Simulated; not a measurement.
## How much do the gradients of KAlH2CO5 depend on the method?

Cell: a Materials Project structure (computed, not necessarily an observed phase), atoms as given.

Space group Cmcm (No. 63); a = 6.4608, b = 12.0013, c = 5.7220 Å.

| site | Wyckoff | site symmetry | x | y | z |
| --- | --- | --- | --- | --- | --- |
| K | 4c | m2m | 0.5000 | 0.8467 | 0.2500 |
| Al | 4a | 2/m.. | 0.0000 | 0.0000 | 0.0000 |
| H | 8g | ..m | 0.2811 | 0.9170 | 0.7500 |
| C | 4c | m2m | 0.5000 | 0.7122 | 0.7500 |
| O11 | 8g | ..m | 0.8039 | 0.9852 | 0.7500 |
| O15 | 8f | m.. | 0.5000 | 0.6584 | 0.9484 |
| O19 | 4c | m2m | 0.5000 | 0.8189 | 0.7500 |

One atom of each set is listed; the run and its k-mesh use a cell of 20 atoms with edges of 6.81, 6.81, 5.72 Å.

First run. All values are calculated (DFT, PBE, plane waves and PAW, scalar-relativistic, 420 eV cutoff, Γ-centred 4×4×4 k-points, Fermi–Dirac smearing 0.02 eV), not measured.

| site | V_zz (10²¹ V/m²) | η |
| --- | --- | --- |
| K | 1.85 | 0.09 |
| Al | 0.83 | 0.91 |
| H | 3.49 | 0.04 |
| C | 2.26 | 0.41 |
| O11 | 10.85 | 0.49 |
| O15 | 12.58 | 0.62 |
| O19 | -13.02 | 0.82 |

Second run. The same atoms and settings, except that the functional is r2SCAN and the cutoff is 500 eV.

Task: What does the second run give?

Result: 

```
site    V_zz     η  change of V_zz
   K    2.00  0.13           +0.15
  Al    0.82  0.89           -0.01
   H    3.40  0.04           -0.09
   C    2.77  0.37           +0.51
 O11   11.21  0.48           +0.36
 O15   13.02  0.63           +0.44
 O19  -13.46  0.82           -0.44
```

The largest change of V_zz is on C, from 2.26 to 2.77. In per cent, |V_zz| changes by +8 on K, -1 on Al, -3 on H, +22 on C, +3 to +4 on O (all sites that start above 0.5).

For the second run: At this cell the principal stresses reach 5 GPa in size with r2SCAN, which can matter for small gradients. The largest force is 0.7 eV/Å, so the atoms aren't at the calculated equilibrium and relaxing them would move these values. With these PAW files V_zz is typically within 2 to 3 % of all-electron values, but misses above 10 % occur on Al.

Of two timed runs behind this (inputs of 20 atoms), the shorter took 22 s of wall time and the longer 43 s, on one thread of Intel Xeon Platinum 8375C (Ice Lake). Launch command: `dft run input.yaml --threads 1 --pin off --max-ram 2560MiB --backend cpu --events-out ev --progress --plain --runs-dir out`. The hosts were shared, and the program was a development build.
